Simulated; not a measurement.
## Relaxing SrCd

Method: DFT PBEsol, scalar-relativistic, plane waves, PAW. (420 eV cutoff, 14×14×14 k-mesh, Gaussian smearing of 0.10 eV, no spin polarisation)

What was changed: uniaxial strain along a, with b, c and atoms relaxed: +6.0 %.

Command:

```bash
dft run input.yaml --threads 1 --pin off --max-ram 2560MiB --backend cpu --events-out ev --progress --plain --runs-dir out
```

Input:

```yaml
crystal:
  lattice:
    - [4.2185858295, 0.0, 0.0]
    - [0.0, 3.9201009831, 0.0]
    - [0.0, 0.0, 3.9201009831]
  atoms:
    - { symbol: Sr, position: [0.5, 0.5, 0.5] }
    - { symbol: Cd, position: [0.0, 0.0, 0.0] }
basis:
  ecutwfc: 420
kpoints:
  mp_grid: { grid: [14, 14, 14] }
hamiltonian:
  xc: pbesol
scf:
  occupations: { method: gaussian, width: 0.1 }
output:
  forces: true
  stress: true
  eigenvalues: true
relax:
  adjacent_minimum: "off"
  f_tol: 0.008
  max_steps: 40
  cell: { stress_tol: 0.015, fix: [a, angles] }
```

F is the free energy. Steps run on the plane waves of an earlier cell, but the last one, and at times one on the way, on a freshly chosen basis, so a repeated geometry can differ a little in energy. The held parts of the cell keep their stress, so P needn't end at zero.

Steps:

```tsv
step	F − F(1) (eV)	largest force component (eV/Å)	V (Å³/atom)	P (GPa)
1	0.0000	0.000	32.414	-0.79
2	-0.0004	0.000	32.265	-0.67
3	-0.0005	0.000	32.131	-0.57
4	-0.0004	0.000	32.131	-0.57
```

Relaxed structure:

```cif
data_structure
_symmetry_space_group_name_H-M 'P 1'
_symmetry_Int_Tables_number 1
_cell_length_a 4.2186
_cell_length_b 3.9030
_cell_length_c 3.9030
_cell_angle_alpha 90.000
_cell_angle_beta 90.000
_cell_angle_gamma 90.000
_cell_volume 64.26
loop_
_atom_site_label
_atom_site_type_symbol
_atom_site_fract_x
_atom_site_fract_y
_atom_site_fract_z
_atom_site_occupancy
Sr1 Sr 0.50000 0.50000 0.50000 1
Cd1 Cd 0.00000 0.00000 0.00000 1
```

Symmetry: P4/mmm, No. 123, tetragonal system. Conventional cell: a = 3.903 Å, b = 3.903 Å, c = 4.219 Å, α = 90.00°, β = 90.00°, γ = 90.00°. Sr (site symmetry 4/mmm) has 8 Cd at 3.47 Å and 4 Sr at 3.90 Å as nearest neighbours. Cd (site symmetry 4/mmm) is surrounded by 8 Sr at 3.47 Å and 4 Cd at 3.90 Å.

The run converged. It took 70 s on 1 thread of Arm Neoverse V2, with other jobs on the host, peak memory 0.55 GiB.